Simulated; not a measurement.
SnP on a mismatched substrate

Computed with DFT PBE, scalar-relativistic, plane waves, PAW. Run with 420 eV cutoff, 10×10×8 k-mesh, Gaussian smearing of 0.10 eV, no spin polarisation.

Reference structure (relaxed):

```yaml
crystal:
  lattice:
    - [2.79565, 2.79565, 0.00000]
    - [-2.79565, 2.79565, 0.00000]
    - [0.00000, 0.00000, 5.59129]
  atoms:
    - { symbol: Sn, position: [0.50000, 0.50000, 0.00000] }
    - { symbol: Sn, position: [0.00000, 0.00000, 0.50000] }
    - { symbol: P, position: [0.00000, 0.00000, 0.00000] }
    - { symbol: P, position: [0.50000, 0.50000, 0.50000] }
```

The a-b plane is strained alike in both directions, as on a substrate, while c and the atoms relax within the symmetry that the strain leaves. Stress is positive in compression; energies are free energies at the smearing used, per atom. In a metal the modulus and the response of c depend on the k mesh and the smearing, and in simple metals such as Al they can be off by tens of per cent.

| strain (%) | c (Å) | σ in plane (GPa) | ΔE (meV/atom) |
| --- | --- | --- | --- |
| -3.0 | 5.6739 | 6.33 | 25.41 |
| -2.0 | 5.6376 | 4.21 | 11.11 |
| -1.0 | 5.6160 | 2.02 | 2.75 |
| +0.0 | 5.5913 | 0.07 | 0.00 |
| +1.0 | 5.5818 | -1.77 | 2.39 |
| +2.0 | 5.5690 | -3.39 | 9.56 |
| +3.0 | 5.5552 | -4.78 | 20.96 |

Question: Get the biaxial modulus twice, from the stresses and from the energies of the innermost pair.

Answer: From stress: M = −Δσ/Δε = (2.02 − (-1.77)) / 0.020 = 189 GPa. Two in-plane directions each store σε/2, so the energy density is Mε²: M = (mean ΔE)/(V ε²) = 2.57 meV / (21.850 Å³ × 0.010²) × 0.16022 GPa Å³/meV = 188 GPa. The two agree.

Question: How well does Mε², with M from the stresses, predict the outermost points?

Answer: 23.2 meV predicted against 25.4 computed at -3.0 %; 23.2 meV predicted against 21.0 computed at +3.0 %. Compression costs more than stretching, the usual sign of bonds that stiffen as they shorten.

Question: How does c respond, and up to what thickness can a film with 1 % or 2 % misfit stay coherent on a thick substrate?

Answer: c answers with ε_c = −0.31 ε. In an isotropic solid that ratio is 2ν/(1 − ν), so ν = r/(2 + r) = 0.13. A film of thickness h stores Mε²h per area, 18.9 mJ/m² per nm at 1 %. The Matthews–Blakeslee balance for pure edge misfit dislocations, h = b/(8πf(1 + ν)) × (ln(h/b) + 1), with b taken as the in-plane vector a = 3.95 Å, solved by iteration, gives 4.9 nm at f = 1 % and 1.7 nm at 2 %. This is an isotropic estimate in which the moduli cancel; the real Burgers vector, glide system, anisotropy and slow kinetics can shift it by a factor of a few, mostly upward.

Wall time of the runs with 4 atoms in the input, where recorded: PBE single point, 15 s; PBE cell relaxation (6 runs), 46 to 65 s each. They ran on one thread (processor not recorded). The times give a sense of scale, and aren't a controlled comparison. The program was a development build.
